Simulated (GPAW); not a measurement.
Input of a GPAW 26.7.0 run:

The input run.py:

```python
from ase import Atoms
from ase.eos import EquationOfState
from ase.io import Trajectory
from ase.units import GPa
from gpaw import GPAW, PW

atoms = Atoms(['Er', 'Si', 'Si'],
              cell=[[4.070070606, 0.0, 0.0],
                    [-2.035035303, 3.52478454, 0.0],
                    [0.0, 0.0, 3.8615268]],
              scaled_positions=[[0.0, 0.0, 0.0],
                                [0.3333333333, 0.6666666667, 0.5],
                                [0.6666666667, 0.3333333333, 0.5]],
              pbc=True)
atoms.set_initial_magnetic_moments([3.0, 0.0, 0.0])

traj = Trajectory('eos.traj', 'w')
volumes, energies = [], []
for x in [0.94, 0.96, 0.98, 1.0, 1.02, 1.04, 1.06]:
    a = atoms.copy()
    a.set_cell(atoms.cell * x**(1 / 3), scale_atoms=True)
    calc = GPAW(mode=PW(800),
                xc='LDA',
                kpts={'size': (5, 5, 5), 'gamma': True},
                occupations={'name': 'fermi-dirac', 'width': 0.05},
                nbands=30,
                convergence={'density': 1e-05, 'energy': 1e-05},
                maxiter=150,
                txt=f'eos-{x:.2f}.txt')
    a.calc = calc
    energies.append(a.get_potential_energy(force_consistent=True))
    volumes.append(a.get_volume())
    p = -a.get_stress()[:3].mean() / GPa
    calc.write(f'eos-{x:.2f}.gpw')
    traj.write(a)
    print(f'{x:.2f} {volumes[-1]:10.4f} A^3 {energies[-1]:14.6f} eV {p:9.3f} GPa', flush=True)

v0, e0, B = EquationOfState(volumes, energies, eos='birchmurnaghan').fit()
print(f'V0 = {v0:.4f} A^3, E0 = {e0:.6f} eV, B0 = {B / GPa:.2f} GPa')
```

Potentials or basis: the program's PAW data sets (release 1.2.1) made for this functional, pw.

Command:

```console
$ OMP_NUM_THREADS=1 python run.py
```

Predict the equilibrium volume.

17.39 Å³/atom (rough: see the caveat).

What does it give for the bulk modulus at fixed shape and positions?

85 GPa (rough).

Energy against volume, from the lowest point:
```tsv
volume (Å³/atom)	energy (meV/atom)
17.358	0.00
17.727	1.49
18.097	6.97
18.466	15.69
18.835	27.16
19.205	41.30
19.574	57.88
```

Caveat: one-centre terms of the f shell are cut off; the magnetic or orbital state may not be the lowest; the minimum lies near or beyond the end of the volumes run; the cell was scaled at fixed shape and fractional positions, which overstates the stiffness of a crystal with free parameters, most of all of layers and chains; without U or exact exchange the f levels are misplaced, which can shift volumes. The state reached can hang on the start; a lower one may exist.

Cost: the LDA equation of state behind this (3 atoms in its input) took 9.2 min of wall time on one thread of Arm Neoverse V2. The host was shared, so the time is rough.
